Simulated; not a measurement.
**Sn: a prediction, then the measurements**

The calculation used an electronic-structure code, DFT PBE, scalar-relativistic, plane waves, PAW.

Cutoff 420 eV; k points 14×14×14 on the computed 2-atom cell (Γ-centred); Gaussian smearing, width 0.10 eV; no spin polarisation.

Relaxed structure, symmetry kept:

```cif
data_structure
_symmetry_space_group_name_H-M 'P 1'
_symmetry_Int_Tables_number 1
_cell_length_a 4.4930
_cell_length_b 4.4930
_cell_length_c 4.4930
_cell_angle_alpha 97.436
_cell_angle_beta 97.436
_cell_angle_gamma 137.830
_cell_volume 56.81
loop_
_atom_site_label
_atom_site_type_symbol
_atom_site_fract_x
_atom_site_fract_y
_atom_site_fract_z
_atom_site_occupancy
Sn1 Sn 0.75000 0.25000 0.50000 1
Sn2 Sn 0.00000 0.00000 0.00000 1
```

| Quantity | Value |
| --- | --- |
| Space group | I4_1/amd (No. 141) |
| Volume per atom | 28.41 Å³ |
| Formation energy from the elements' standard states (uncorrected) | +0.044 eV/atom |
| Kohn–Sham band gap | none (metal) |
| Density of states at the Fermi level | 1.00 states/eV per cell |
| Löwdin character within 0.5 eV of the Fermi level | Sn 5p 83 %, Sn 5s 15 % |
| Bulk modulus | 47 GPa |
| Its pressure derivative | 5.0 |
| Bader charges (e) | Sn (2 in the cell) 0.00 |

**What was measured.**

From a printed reference work, data compilation, for a bulk crystal of Sn: lattice constant a 5.8315 Å.

From “Diffuse scattering in metallic tin polymorphs”, 2013, arxiv:1310.3080, for a bulk crystal of Sn: lattice constant c 3.182 Å.

A measured lattice constant a of Sn is 5.8315 Å (a printed reference work, data compilation); the calculated 5.929 Å misses it by +1.7 %. Against the measured lattice constant c of Sn, 3.182 Å (quoted in the paper above), the calculated 3.233 Å is off by +1.6 %. The calculation is for 0 K without zero-point motion.

Cost: 10 of the runs behind this (inputs of 2 atoms) needed 6.6 to 90 s of wall time each (median 13 s), on one thread of AMD EPYC 9R45 (Zen 5) or Intel Xeon Platinum 8259CL (Skylake/Cascade Lake), where recorded. For example: PBE fixed-volume relaxation (7 runs), 12 to 16 s each; PBE single point, 28 s; PBE cell relaxation, 90 s. The times give a sense of scale, and aren't a controlled comparison. Some hosts were shared, and the program was a development build.
